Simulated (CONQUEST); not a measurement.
NiPt:

```
Pt Ni
1.0
     2.70994    0.00000    0.00000
     0.00000    2.70994    0.00000
     0.00000    0.00000    3.57832
Pt Ni
1 1
Direct
  0.00000 0.00000 0.00000
  0.50000 0.50000 0.50000
```

The cell comes from a database or a generator and needn't be the stable form of this composition.

```yaml
Program: CONQUEST 1.3
Task: single point
Functional: PBE
Potentials_or_basis: PseudoDojo NC PBE, DZP, grid cutoff 150 Ha
k_mesh: 10 × 10 × 8
Occupations: fermi-dirac, width 0.05 eV
Spin: collinear spin, ferromagnetic start
Starting_moments: "[0.0, 1.0] μB"
```

On this cell: pressure 7.7 GPa; largest force under 0.003 eV/Å; net moment 1.15 μB per cell; site moments Pt +0.36; Ni +0.78 μB; band gap on the k mesh none (metal or under the smearing width).

The same run follows on a disturbed copy (atoms moved at random, drawn with an rms of 0.05 Å):

```
Pt Ni
1.0
     2.70994    0.00000    0.00000
     0.00000    2.70994    0.00000
     0.00000    0.00000    3.57832
Pt Ni
1 1
Cartesian
  0.0313 2.6944 3.5428
  1.3297 1.3395 1.7560
```

**Question.** What changes?

**Answer.** The energy (extrapolated to zero smearing) moves by +5.0 meV/atom; pressure 7.8 GPa; largest force 0.356 eV/Å; net moment 1.15 μB per cell; site moments Pt +0.36; Ni +0.78 μB; band gap on the k mesh none (metal or under the smearing width).

Forces on the atoms (eV/Å):
```
Pt  -0.355  0.008  0.024
Ni   0.346 -0.007 -0.024
```

Stress tensor (GPa, compression positive):
```
 7.71 -0.16 -0.03
-0.16  7.92 -0.02
-0.03 -0.02  7.72
```

Caveats: the basis of atomic orbitals isn't converged, which shifts pressures, moduli and gaps.

Cost: two timed runs behind this (PBE single point) needed 12 min of wall time each, on one thread of Intel Xeon Platinum 8259CL (Skylake/Cascade Lake). Launch command: `OMP_NUM_THREADS=1 Conquest`. The hosts were shared, so the times are rough.
